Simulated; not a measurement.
# SiC (Moissanite 3C): single point with PBE

**What was measured.**

From “Insight into the structural, elastic and electronic properties of a new orthorhombic 6O-SiC polytype”, 2020, pmc:7200658, for a bulk crystal of SiC: band gap 2.4 eV (indirect).

Crystal: SiC (Moissanite 3C).

```xyz
2
Lattice="0.0000 2.1790 2.1790 2.1790 0.0000 2.1790 2.1790 2.1790 0.0000" Properties=species:S:1:pos:R:3 pbc="T T T"
Si    0.0000    0.0000    0.0000
C     3.2685    3.2685    3.2685
```

```json
{
  "Program": "unnamed code",
  "Task": "single point",
  "Functional": "PBE",
  "Potentials or basis": "built-in PAW",
  "Cutoff": "420 eV (not typed: the program's choice for these potentials)",
  "k mesh": "10 × 10 × 10",
  "Occupations": "gaussian, width 0.017 eV",
  "Spin": "no spin polarisation"
}
```

```json
{
  "Pressure": "3.3 GPa",
  "Band gap on the k mesh": "1.36 eV, indirect (least direct gap 4.55 eV)"
}
```

Levels at points of the mesh, in eV from the valence-band top:
```
             k point  band 1  band 2  band 3  band 4  band 5  band 6  band 7  band 8
  (0.00, 0.00, 0.00)  -15.40    0.00    0.00    0.00    6.21    7.31    7.31    7.31
 (0.00, 0.00, -0.50)  -11.84   -8.53   -1.05   -1.05    5.43    7.23    7.23   10.04
(0.00, -0.50, -0.50)  -10.38   -7.80   -3.19   -3.19    1.36    4.33   14.02   14.02
```

Run time: 0.9 s on 2 threads of Intel(R) Xeon(R) Processor @ 2.70GHz, with other jobs on the host, peak memory 0.3 GiB.

A measured gap of SiC is 2.4 eV (indirect; quoted in “Insight into the structural, elastic and electronic properties of a new orthorhombic 6O-SiC polytype”, 2020, pmc:7200658); the calculated 1.36 eV misses it by -1.04 eV. The value is that of PBE on a finite k mesh, which can miss the band edges, without temperature or zero-point motion. Semilocal functionals fall short of measured gaps as a rule.
